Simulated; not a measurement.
A crystal relaxed with r2SCAN in a plane-wave code has space group P2_1 (No. 4) and a = 5.494 Å, b = 5.173 Å, c = 9.419 Å, β = 90.5°.

| atom | site | x | y | z |
| --- | --- | --- | --- | --- |
| Zn | 2a | 0.7688 | 0.0783 | 0.2550 |
| I | 2a | 0.7370 | 0.5114 | 0.9332 |
| I | 2a | 0.7302 | 0.9922 | 0.6005 |
| Xx | 2a | 0.5534 | 0.3097 | 0.3964 |
| Xx | 2a | 0.1507 | 0.3683 | 0.5660 |
| Xx | 2a | 0.0927 | 0.2947 | 0.2762 |
| Xx | 2a | 0.3380 | 0.8004 | 0.9189 |
| Xx | 2a | 0.4705 | 0.8609 | 0.1947 |
| Xx | 2a | 0.9873 | 0.8472 | 0.1249 |

r2SCAN gives an indirect gap of 3.71 eV, from C₂–Y₂ (0.65 of the way from C₂) to k = (0.359, 0, -0.010); the least direct gap is 3.76 eV at Y₂–Γ (0.20 of the way from Y₂). HSE06 gives an indirect gap of 4.74 eV, from C₂–Y₂ (0.65 of the way from C₂) to k = (0.359, 0, -0.010); the least direct gap is 4.78 eV at k = (0.359, 0, -0.010). The PBE gap is indirect, 3.32 eV (C₂–Y₂ (0.67 of the way from C₂) to Y₂–Γ (0.30 of the way from Y₂)), below the direct gap of 3.37 eV at Y₂–Γ (0.20 of the way from Y₂). Meshes: r2SCAN 6×6×4, HSE06 4×4×2, PBE 6×6×4. r2SCAN's ε∞ is 4.0, 3.5 and 4.1 along x, y and z.

Q: Which element is Xx?
A. Te
B. Se
C. O
D. S

A: C. Xx is O: an 18-atom cell of ZnO6I2 (P2_1) from a materials database. Around Zn lie 6 O at 2.05–2.15 Å; around I lie 3 O at 1.82–1.83 Å; around I lie 3 O at 1.82 Å; around O lie 1 I at 1.82 Å and 1 Zn at 2.15 Å; around O lie 1 I at 1.82 Å and 1 Zn at 2.05 Å; around O lie 1 I at 1.82 Å and 1 Zn at 2.11 Å; around O lie 1 I at 1.82 Å and 1 Zn at 2.08 Å; around O lie 1 I at 1.83 Å and 1 Zn at 2.06 Å (further sites aren't listed).

The values are computed, spin-unpolarised, and not measurements.

Spin-orbit coupling is left out, which matters wherever the heavy atoms make up the band edges.

Where an edge lies off the special points, it is a point of the mesh or the k point where a search put PBE's edge or least direct gap, reused for the other functionals, whose own edges may lie a little apart; PBE's own value is read along its path and can be a few hundredths of an eV high.

Coordinates of k points refer to the reciprocal vectors of the primitive cell of the runs.

The meshes of the hybrids are coarse, so their gaps aren't converged to the digits shown.

For a response run the program warns that the ground state's bands aren't all converged, so ε∞ carries an extra error.

Timing: 7 timed runs behind this (inputs of 18 atoms) took 17 s to 4.1 min of wall time each (median 80 s), on one NVIDIA H100 GPU, with 2 threads of AMD EPYC 7R13 (Zen 3). For example: PBE band structure, 17 s; r2SCAN single point, 41 s; r2SCAN relaxation, 66 s; PBE relaxation, 80 s; HSE06 single point, 3.3 min. The times give a sense of scale, and aren't a controlled comparison. The hosts were shared, and the program was a development build.
